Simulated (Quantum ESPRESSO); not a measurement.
# TiAu (P-6m2) in Quantum ESPRESSO: a series of runs

The runs below take TiAu through phonons, with LDA.

Program: Quantum ESPRESSO 7.5. These are calculated values, not measurements. Logs are shortened: lines on timing, memory, paths and dates and some standing lists are left out, and cuts for length are marked.

### 1 The crystal as given

Symmetry: P-6m2, No. 187, hexagonal system. Conventional cell: a = 2.986 Å, b = 2.986 Å, c = 4.554 Å, α = 90.00°, β = 90.00°, γ = 120.00°. Au (site symmetry -6m2) has 6 Ti at 2.86 Å and 6 Au at 2.99 Å as nearest neighbours. Ti (site symmetry -6m2) has 6 Au at 2.86 Å and 6 Ti at 2.99 Å as nearest neighbours.

Measurements of this composition are mostly on another form, of space group No. 51.

### 2 Phonons, LDA, target pressure 5 GPa, at which the enthalpy is minimised

pw.in reads:

```
&CONTROL
  calculation = 'scf'
  prefix = 'pwscf'
  outdir = './tmp'
  pseudo_dir = './pseudo'
  tprnfor = .true.
  tstress = .true.
  disk_io = 'low'
/
&SYSTEM
  ibrav = 0
  celldm(1) = 8
  nat = 2
  ntyp = 2
  ecutwfc = 45
  ecutrho = 360
  nbnd = 18
  occupations = 'smearing'
  smearing = 'mv'
  degauss = 0.01469973
/
&ELECTRONS
  conv_thr = 4d-10
  electron_maxstep = 120
  mixing_beta = 0.5
/
ATOMIC_SPECIES
Au   196.9666 au_lda_v1.uspp.F.UPF
Ti    47.8670 ti_lda_v1.4.uspp.F.UPF
CELL_PARAMETERS alat
  0.7054526975717   0.0000000000000   0.0000000000000
 -0.3527263487859   0.6109399572609   0.0000000000000
  0.0000000000000   0.0000000000000   1.0757308483270
ATOMIC_POSITIONS crystal
Au     0.3333333333    0.6666666667    0.5000000000
Ti     0.0000000000    0.0000000000    0.0000000000
K_POINTS automatic
8 8 5 0 0 0
```

relax.in reads:

```
&CONTROL
  calculation = 'vc-relax'
  prefix = 'pwscf'
  outdir = './tmp'
  pseudo_dir = './pseudo'
  tprnfor = .true.
  tstress = .true.
  disk_io = 'low'
  nstep = 40
  forc_conv_thr = 0.0001
  etot_conv_thr = 1d-06
/
&SYSTEM
  ibrav = 0
  celldm(1) = 8
  nat = 2
  ntyp = 2
  ecutwfc = 45
  ecutrho = 360
  nbnd = 18
  occupations = 'smearing'
  smearing = 'mv'
  degauss = 0.01469973
/
&ELECTRONS
  conv_thr = 4d-10
  electron_maxstep = 120
  mixing_beta = 0.5
/
&IONS
  ion_dynamics = 'bfgs'
/
&CELL
  cell_dynamics = 'bfgs'
  press = 50
  press_conv_thr = 0.2
/
ATOMIC_SPECIES
Au   196.9666 au_lda_v1.uspp.F.UPF
Ti    47.8670 ti_lda_v1.4.uspp.F.UPF
CELL_PARAMETERS alat
  0.7054526975691  -0.0000000000000   0.0000000000000
 -0.3527263487846   0.6109399572631   0.0000000000000
  0.0000000000000   0.0000000000000   1.0757308483270
ATOMIC_POSITIONS crystal
Au     0.3333333333    0.6666666667    0.5000000000
Ti     0.0000000000    0.0000000000    0.0000000000
K_POINTS automatic
8 8 5 0 0 0
```

scf2.in reads:

```
&CONTROL
  calculation = 'scf'
  prefix = 'pwscf'
  outdir = './tmp'
  pseudo_dir = './pseudo'
  tprnfor = .true.
  tstress = .true.
  disk_io = 'low'
/
&SYSTEM
  ibrav = 0
  celldm(1) = 8
  nat = 2
  ntyp = 2
  ecutwfc = 45
  ecutrho = 360
  nbnd = 18
  occupations = 'smearing'
  smearing = 'mv'
  degauss = 0.01469973
/
&ELECTRONS
  conv_thr = 1d-13
  electron_maxstep = 120
  mixing_beta = 0.5
  startingpot = 'file'
  startingwfc = 'file'
/
ATOMIC_SPECIES
Au   196.9666 au_lda_v1.uspp.F.UPF
Ti    47.8670 ti_lda_v1.4.uspp.F.UPF
CELL_PARAMETERS alat
  0.6675875104103   0.0000000000068   0.0000000000000
 -0.3337937552111   0.5781477432611   0.0000000000000
  0.0000000000000   0.0000000000000   1.0636630525708
ATOMIC_POSITIONS crystal
Au     0.3333333333    0.6666666667    0.5000000000
Ti     0.0000000000    0.0000000000    0.0000000000
K_POINTS automatic
8 8 5 0 0 0
```

ph.in reads:

```
phonons of TiAu
&INPUTPH
  prefix = 'pwscf'
  outdir = './tmp'
  tr2_ph = 1d-18
  fildyn = 'dyn'
  niter_ph = 90
  alpha_mix(1) = 0.4
/
0.0000000000 0.0000000000 0.0000000000
```

dynmat.in reads:

```
&INPUT
  fildyn = 'dyn'
  asr = 'crystal'
  filout = 'dynmat.disp'
  fileig = 'dynmat.eig'
/
```

Potentials or basis: GBRV 1.5 LDA.

Launch:

```sh
OMP_NUM_THREADS=1 pw.x -in pw.in > pw.out
OMP_NUM_THREADS=1 pw.x -in relax.in > relax.out
OMP_NUM_THREADS=1 pw.x -in scf2.in > scf2.out
OMP_NUM_THREADS=1 ph.x -in ph.in > ph.out
OMP_NUM_THREADS=1 dynmat.x -in dynmat.in > dynmat.out
```

pw.out:

```text
This program is part of the open-source Quantum ESPRESSO suite
     for quantum simulation of materials; please cite
[... 9 lines left out ...]
     --------------------
     sticks:   dense  smooth     PW     G-vecs:    dense   smooth      PW
     Sum         793     385    121                27315     9637    1701

     Using Slab Decomposition

     bravais-lattice index     =            0
     lattice parameter (alat)  =       8.0000  a.u.
     unit-cell volume          =     237.3778 (a.u.)^3
     number of atoms/cell      =            2
     number of atomic types    =            2
     number of electrons       =        23.00
     number of Kohn-Sham states=           18
     kinetic-energy cutoff     =      45.0000  Ry
     charge density cutoff     =     360.0000  Ry
     scf convergence threshold =      4.0E-10
     mixing beta               =       0.5000
     number of iterations used =            8  plain     mixing
     Exchange-correlation=  SLA  PZ   NOGX NOGC
                           (   1   1   0   0   0   0   0)

     celldm(1)=   8.000000  celldm(2)=   0.000000  celldm(3)=   0.000000
     celldm(4)=   0.000000  celldm(5)=   0.000000  celldm(6)=   0.000000

     crystal axes: (cart. coord. in units of alat)
               a(1) = (   0.705453   0.000000   0.000000 )
               a(2) = (  -0.352726   0.610940   0.000000 )
               a(3) = (   0.000000   0.000000   1.075731 )

     reciprocal axes: (cart. coord. in units 2 pi/alat)
               b(1) = (  1.417529  0.818411 -0.000000 )
               b(2) = (  0.000000  1.636822  0.000000 )
               b(3) = (  0.000000 -0.000000  0.929601 )

     PseudoPot. # 1 for Au read from file:
     au_lda_v1.uspp.F.UPF
     Pseudo is Ultrasoft + core correction, Zval = 11.0
     Generated by new atomic code, or converted to UPF format
     Using radial grid of  985 points,  7 beta functions with:
                l(1) =   0
                l(2) =   0
                l(3) =   1
                l(4) =   1
                l(5) =   2
                l(6) =   2
                l(7) =   3
     Q(r) pseudized with  6 coefficients,  rinner =    1.900   1.900   1.900
                                                       1.900   1.900   1.900
                                                       1.900

     PseudoPot. # 2 for Ti read from file:
     ti_lda_v1.4.uspp.F.UPF
     Pseudo is Ultrasoft + core correction, Zval = 12.0
     Generated by new atomic code, or converted to UPF format
     Using radial grid of  851 points,  6 beta functions with:
                l(1) =   0
                l(2) =   0
                l(3) =   1
                l(4) =   1
                l(5) =   2
                l(6) =   2
     Q(r) pseudized with  6 coefficients,  rinner =    1.000   1.000   1.000
                                                       1.000   1.000

     atomic species   valence    mass     pseudopotential
     Au               11.00   196.96660     Au( 1.00)
     Ti               12.00    47.86700     Ti( 1.00)

     12 Sym. Ops. (no inversion) found

   Cartesian axes

     site n.     atom                  positions (alat units)
         1        Au     tau(   1) = (  -0.0000000   0.4072933   0.5378654  )
         2        Ti     tau(   2) = (   0.0000000   0.0000000   0.0000000  )

     number of k points=    30  Marzari-Vanderbilt smearing, width (Ry)=  0.0147
                       cart. coord. in units 2pi/alat
        k(    1) = (   0.0000000   0.0000000   0.0000000), wk =   0.0062500
        k(    2) = (   0.0000000   0.0000000   0.1859201), wk =   0.0125000
        k(    3) = (   0.0000000   0.0000000   0.3718402), wk =   0.0125000
        k(    4) = (   0.0000000   0.2046028   0.0000000), wk =   0.0375000
        k(    5) = (   0.0000000   0.2046028   0.1859201), wk =   0.0750000
        k(    6) = (   0.0000000   0.2046028   0.3718402), wk =   0.0750000
[... 22 lines left out ...]
        k(   29) = (   0.3543824   0.8184110   0.1859201), wk =   0.0750000
        k(   30) = (   0.3543824   0.8184110   0.3718402), wk =   0.0750000

     Dense  grid:    27315 G-vectors     FFT dimensions: (  36,  36,  54)

     Smooth grid:     9637 G-vectors     FFT dimensions: (  25,  25,  40)

     Check: negative core charge=   -0.000007

     Initial potential from superposition of free atoms

     starting charge      21.9999, renormalised to      23.0000

     negative rho (up, down):  6.372E-04 0.000E+00
     Starting wfcs are   19 randomized atomic wfcs

     Self-consistent Calculation

     iteration #  1     ecut=    45.00 Ry     beta= 0.50
     Davidson diagonalization with overlap
     ethr =  1.00E-02,  avg # of iterations =  4.7

     negative rho (up, down):  2.916E-05 0.000E+00

     total energy              =    -223.61056028 Ry
     estimated scf accuracy    <      16.39057036 Ry

     iteration #  2     ecut=    45.00 Ry     beta= 0.50
     Davidson diagonalization with overlap
     ethr =  1.00E-02,  avg # of iterations =  7.7

     negative rho (up, down):  2.103E-04 0.000E+00

     total energy              =    -233.47744851 Ry
     estimated scf accuracy    <      28.41391080 Ry

     iteration #  3     ecut=    45.00 Ry     beta= 0.50
     Davidson diagonalization with overlap
     ethr =  1.00E-02,  avg # of iterations =  3.8

     negative rho (up, down):  2.745E-04 0.000E+00

     total energy              =    -234.98191758 Ry
     estimated scf accuracy    <       5.77576544 Ry

     iteration #  4     ecut=    45.00 Ry     beta= 0.50
     Davidson diagonalization with overlap
     ethr =  1.00E-02,  avg # of iterations =  2.2
[... 100 lines left out ...]
     negative rho (up, down):  4.361E-04 0.000E+00

     total energy              =    -234.17785772 Ry
     estimated scf accuracy    <          2.2E-09 Ry

     iteration # 16     ecut=    45.00 Ry     beta= 0.50
     Davidson diagonalization with overlap
     ethr =  9.61E-12,  avg # of iterations =  2.3

     negative rho (up, down):  4.361E-04 0.000E+00

     total energy              =    -234.17785772 Ry
     estimated scf accuracy    <          7.2E-10 Ry

     iteration # 17     ecut=    45.00 Ry     beta= 0.50
     Davidson diagonalization with overlap
     ethr =  3.12E-12,  avg # of iterations =  2.0

     negative rho (up, down):  4.361E-04 0.000E+00

     End of self-consistent calculation

          k = 0.0000 0.0000 0.0000 (  1183 PWs)   bands (ev):

   -42.4893 -19.1378 -18.7763 -18.7763   5.3539   7.9024   9.2830   9.2830
    10.2222  10.2222  13.0089  14.1021  14.7365  14.7365  16.1280  16.1280
    20.3631  27.9833

          k = 0.0000 0.0000 0.1859 (  1194 PWs)   bands (ev):

   -42.4891 -19.1417 -18.7764 -18.7764   5.6137   8.0509   9.2612   9.2612
    10.2126  10.2126  11.9184  13.9624  14.8124  14.8124  16.1380  16.1380
    22.0016  27.6585

          k = 0.0000 0.0000 0.3718 (  1206 PWs)   bands (ev):

   -42.4888 -19.1480 -18.7765 -18.7765   6.1065   8.6379   9.2304   9.2304
    10.0198  10.1900  10.1900  13.8200  14.9709  14.9709  16.1173  16.1173
    25.2998  27.3887

          k = 0.0000 0.2046 0.0000 (  1197 PWs)   bands (ev):

   -42.4804 -19.1294 -18.8372 -18.7903   5.8028   8.0932   9.1189   9.5428
     9.8333  10.1354  13.2434  13.8929  14.5376  15.0058  16.1365  16.9907
    20.3423  27.1242

          k = 0.0000 0.2046 0.1859 (  1195 PWs)   bands (ev):

   -42.4802 -19.1327 -18.8371 -18.7904   6.0545   8.2257   9.1076   9.5195
     9.7744  10.1437  12.1899  14.1125  14.6175  15.0660  16.1159  16.4789
    22.1075  27.1931
[... 21 lines left out ...]
   -42.4584 -19.1141 -18.9810 -18.8243   7.4558   8.5351   9.0073   9.2841
    10.0280  10.1891  11.7608  14.0340  15.0657  15.7240  15.9484  16.0889
    23.8032  25.8510

          k = 0.0000 0.6138 0.0000 (  1202 PWs)   bands (ev):

   -42.4368 -19.1248 -19.0887 -18.8571   7.4814   8.4881   8.6945   9.7437
    10.3839  11.0291  13.3582  13.3635  15.0707  16.1545  16.5998  19.5185
    20.6552  21.0020

          k = 0.0000 0.6138 0.1859 (  1211 PWs)   bands (ev):

   -42.4368 -19.1240 -19.0892 -18.8573   7.5064   8.3060   8.9331   9.8087
    10.5148  11.0208  12.8419  13.8496  15.0893  15.8764  16.6501  18.1521
    19.9590  23.1200

          k = 0.0000 0.6138 0.3718 (  1208 PWs)   bands (ev):

   -42.4368 -19.1226 -19.0901 -18.8578   7.5892   8.1295   9.1053   9.9229
    10.8534  11.0020  12.4653  14.2020  15.2376  15.5039  16.3815  16.6766
    20.2565  23.2487

          k = 0.0000-0.8184 0.0000 (  1208 PWs)   bands (ev):

   -42.4278 -19.1830 -19.0802 -18.8708   7.4391   8.2705   8.9065   9.6676
    11.4065  11.7591  13.2807  13.5184  14.5850  16.1542  17.0391  18.0795
    21.1552  22.3162

          k = 0.0000-0.8184 0.1859 (  1206 PWs)   bands (ev):

   -42.4278 -19.1821 -19.0802 -18.8711   7.4495   8.1321   9.0545   9.7438
    11.4043  11.7921  13.2849  13.7928  14.6430  15.8354  17.0440  17.5613
    20.0139  22.0542

          k = 0.0000-0.8184 0.3718 (  1208 PWs)   bands (ev):

   -42.4278 -19.1805 -19.0802 -18.8716   7.4980   7.9667   9.1292   9.8770
    11.3990  12.2575  12.9182  14.3506  14.8024  15.3676  16.6818  17.0482
    18.8008  21.6802

          k = 0.1772 0.3069 0.0000 (  1198 PWs)   bands (ev):

   -42.4650 -19.1151 -18.9333 -18.8209   6.6286   8.3952   8.8497   9.3138
     9.9498  10.1103  13.6081  13.6980  14.2805  15.5511  16.1006  18.3361
    20.3354  24.9588

          k = 0.1772 0.3069 0.1859 (  1204 PWs)   bands (ev):

   -42.4649 -19.1174 -18.9329 -18.8210   6.8534   8.4922   8.8499   9.2559
     9.9624  10.1101  12.5975  14.0735  14.4958  15.5841  16.0298  17.1409
    22.3415  25.2705

          k = 0.1772 0.3069 0.3718 (  1210 PWs)   bands (ev):

   -42.4647 -19.1211 -18.9323 -18.8213   7.3087   8.6663   8.8223   9.1903
    10.0045  10.0910  11.4997  14.1276  14.8569  15.6805  15.8502  16.1391
    25.1530  26.3411

          k = 0.1772 0.5115 0.0000 (  1215 PWs)   bands (ev):

   -42.4433 -19.0947 -19.0619 -18.8693   7.7272   8.5579   8.7286   9.1224
     9.6811  11.1411  13.5335  13.6213  14.6266  16.0202  16.3929  20.3482
    20.4671  21.2846

          k = 0.1772 0.5115 0.1859 (  1208 PWs)   bands (ev):
[... 43 lines left out ...]
   -42.4279 -19.1044 -19.0803 -18.9503   8.3047   8.6367   9.1015   9.3045
     9.3785  12.6532  13.1466  13.9548  14.5772  15.6010  16.7715  18.0625
    20.3364  22.2282

          k = 0.3544 0.8184 0.0000 (  1220 PWs)   bands (ev):

   -42.4214 -19.1091 -19.0742 -18.9990   8.4550   8.5002   9.0271   9.1352
     9.5224  13.4965  13.6636  13.9656  14.8633  15.6138  16.9015  18.0531
    19.5263  23.1769

          k = 0.3544 0.8184 0.1859 (  1223 PWs)   bands (ev):

   -42.4214 -19.1085 -19.0738 -18.9989   8.3976   8.6142   9.0444   9.1051
     9.6109  13.3212  13.5686  14.0019  14.8672  15.3571  17.3358  18.0498
    19.9781  21.6715

          k = 0.3544 0.8184 0.3718 (  1227 PWs)   bands (ev):

   -42.4215 -19.1075 -19.0733 -18.9988   8.3821   8.6653   9.0520   9.1917
     9.7122  13.1805  13.3931  13.8650  14.4217  15.8644  17.5173  18.4328
    19.8805  21.0968

     the Fermi energy is    13.9544 ev

!    total energy              =    -234.17785772 Ry
     estimated scf accuracy    <          3.8E-11 Ry
     smearing contrib. (-TS)   =      -0.00100986 Ry
     internal energy E=F+TS    =    -234.17684786 Ry

     The total energy is F=E-TS. E is the sum of the following terms:
     one-electron contribution =     -32.03019227 Ry
     hartree contribution      =      33.19215940 Ry
     xc contribution           =     -79.86613379 Ry
     ewald contribution        =    -155.47268120 Ry

     convergence has been achieved in  17 iterations

     negative rho (up, down):  4.361E-04 0.000E+00

     Forces acting on atoms (cartesian axes, Ry/au):

     atom    1 type  1   force =    -0.00000000   -0.00000000    0.00000000
     atom    2 type  2   force =    -0.00000000   -0.00000000    0.00000000

     Total force =     0.000000     Total SCF correction =     0.000000

     Computing stress (Cartesian axis) and pressure

     negative rho (up, down):  4.361E-04 0.000E+00
          total   stress  (Ry/bohr**3)                   (kbar)     P=     -115.92
  -0.00075398  -0.00000000   0.00000000         -110.91       -0.00        0.00
  -0.00000000  -0.00075398   0.00000000           -0.00     -110.91        0.00
   0.00000000   0.00000000  -0.00085614            0.00        0.00     -125.94

=------------------------------------------------------------------------------=
   JOB DONE.
=------------------------------------------------------------------------------=
```

Run time: 2.7 min. Hardware: 1 thread of AMD EPYC 9R45 (Zen 5), shared host; peak memory 0.23 GiB.

Results:

* Free energy: -3186.2581 eV
* Relaxed volume: 15.57 Å³/atom
* Relaxed cell: a = 2.826 Å, b = 2.826 Å, c = 4.503 Å, α = 90.00°, β = 90.00°, γ = 120.00°
* Space group after relaxing (to 0.05 Å): P-6m2 (No. 187)
* Pressure after relaxing: 5.0 GPa
* Band gap on the k mesh: none (metal or under the smearing width)
* Highest phonon frequency at Γ: 245 cm⁻¹

The path:
```tsv
step	energy change (eV)	largest force (eV/Å)	pressure (GPa)	volume (Å³)
1	0.0000	0.0000	-11.59	35.18
2	-0.1143	0.0000	-0.14	32.28
3	-0.0947	0.0000	6.32	31.11
4	-0.1022	0.0000	5.30	31.25
5	-0.1074	0.0000	4.76	31.28
6	-0.1094	0.0000	4.64	31.23
7	-0.1075	0.0000	4.90	31.16
8	-0.1074	0.0000	4.95	31.15
9	-0.1072	0.0000	4.99	31.15
```

Final structure:
```
Au Ti
1.0
     2.82618    0.00000    0.00000
    -1.41309    2.44754    0.00000
     0.00000    0.00000    4.50293
Au Ti
1 1
Direct
  0.33333 0.66667 0.50000
  0.00000 0.00000 0.00000
```

Levels at points of the mesh, in eV from the Fermi level:
| k point | band 10 | band 11 | band 12 | band 13 | band 14 | band 15 |
| --- | --- | --- | --- | --- | --- | --- |
| (0.00, 0.00, 0.00) | -3.82 | -1.21 | -0.23 | 0.97 | 0.97 | 2.71 |
| (0.00, -0.50, 0.00) | -2.38 | -0.90 | -0.55 | 1.35 | 2.66 | 3.85 |

Phonon frequencies in cm⁻¹ (negative: imaginary):
| q point | frequencies |
| --- | --- |
| (0.000, 0.000, 0.000) | -7 -7 -6 124 124 245 |

Optical modes at Γ, degenerate ones joined:
| cm⁻¹ | components | symmetry | active in |
| --- | --- | --- | --- |
| 124 | 2 | E' | IR and Raman |
| 245 | 1 | A''2 | IR |

Caveat: the mesh is thin for the phonons of a metal; the cell is more than 3 GPa from zero pressure, which shifts response properties. The run has no spin-orbit coupling, so splittings on Au are missing.

(Continued in part 2 of 2.)
